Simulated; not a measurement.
## Bands of KZnP

```xyz
6
Lattice="4.0900 0.0000 0.0000 -2.0450 3.5420 0.0000 0.0000 0.0000 10.1400" Properties=species:S:1:pos:R:3 pbc="T T T"
K     0.0000    0.0000    0.0000
K     0.0000    0.0000    5.0700
Zn    0.0000    2.3614    7.6050
Zn    2.0450    1.1807    2.5350
P     0.0000    2.3614    2.5350
P     2.0450    1.1807    7.6050
```

Atoms are numbered in the order listed.

The cell is COD entry 7221374, as deposited and not checked against the literature; nothing was relaxed.

All numbers below come from DFT, PBE, all-electron LAPW, scalar-relativistic.

Sampling and basis: a Γ-centred 10×10×4 k mesh, Fermi–Dirac smearing of 0.03 eV, basis error target 0.5 meV/atom, no spin polarisation.

Points in fractions of the reciprocal vectors of this cell: Γ (0, 0, 0), M (0.5, 0, 0), K (0.333, 0.333, 0), A (0, 0, 0.5), L (0.5, 0, 0.5), H (0.333, 0.333, 0.5). The path joins them by straight lines in the order Γ–M–K–Γ–A–L–H–A–L; legs that retrace an earlier one aren't tabulated. Energies are in eV from the top of the valence band.

Question: Metal or insulator at this level of theory?

Answer: An insulator or semiconductor: gap 0.92 eV, direct at Γ.

Question: Tabulate bands 47 to 53, counted from the lowest band of the run, along the path.

Answer: 
```
k (1/Å)  point  band 47  band 48  band 49  band 50  band 51  band 52  band 53
   0.00      Γ    -0.12    -0.12     0.00     0.00     0.92     1.66     2.40
   0.22           -1.29    -1.27    -0.38    -0.32     1.57     2.53     3.00
   0.44           -2.28    -1.38    -0.94    -0.88     2.18     2.50     2.94
   0.67           -1.53    -1.42    -1.32    -1.09     1.79     2.06     2.55
   0.89      M    -1.60    -1.48    -1.04    -0.98     1.22     1.91     2.56
   1.01           -1.84    -1.81    -1.01    -0.95     1.27     2.31     2.60
   1.14           -2.46    -2.34    -0.92    -0.89     1.41     2.31     3.14
   1.27           -3.03    -2.76    -0.82    -0.81     1.58     1.99     3.84
   1.40      K    -3.25    -2.91    -0.76    -0.76     1.75     1.75     4.11
   1.66           -2.64    -2.45    -1.19    -0.91     1.84     2.30     3.55
   1.91           -2.05    -1.51    -1.47    -1.28     2.56     2.72     3.38
   2.17           -1.51    -1.51    -0.50    -0.46     1.68     2.78     3.14
   2.42      Γ    -0.12    -0.12     0.00     0.00     0.92     1.66     2.40
   2.50           -0.11    -0.11     0.00     0.00     1.00     1.66     2.43
   2.58           -0.10    -0.10    -0.02    -0.02     1.19     1.64     2.51
   2.66           -0.08    -0.08    -0.04    -0.04     1.38     1.61     2.69
   2.73      A    -0.06    -0.06    -0.06    -0.06     1.53     1.53     2.97
   2.95           -1.25    -1.25    -0.35    -0.35     2.34     2.34     3.17
   3.18           -1.85    -1.85    -0.91    -0.91     2.54     2.54     2.93
   3.40           -1.37    -1.37    -1.30    -1.30     2.04     2.04     2.43
   3.62      L    -1.54    -1.54    -0.99    -0.99     1.66     1.66     2.26
   3.75           -1.83    -1.83    -0.96    -0.96     1.67     1.67     2.66
   3.88           -2.40    -2.40    -0.89    -0.89     1.69     1.69     3.54
   4.00           -2.90    -2.90    -0.80    -0.80     1.68     1.68     4.40
   4.13      H    -3.09    -3.09    -0.76    -0.76     1.66     1.66     4.69
   4.39           -2.56    -2.56    -1.03    -1.03     1.93     1.93     4.12
   4.64           -1.74    -1.74    -1.44    -1.44     2.72     2.72     3.35
   4.90           -1.47    -1.47    -0.48    -0.48     2.50     2.50     3.24
   5.16      A    -0.06    -0.06    -0.06    -0.06     1.53     1.53     2.97
```

Timing: the run behind this (6 atoms in its input) took 79 s on 2 threads (processor not recorded). The program was a development build.
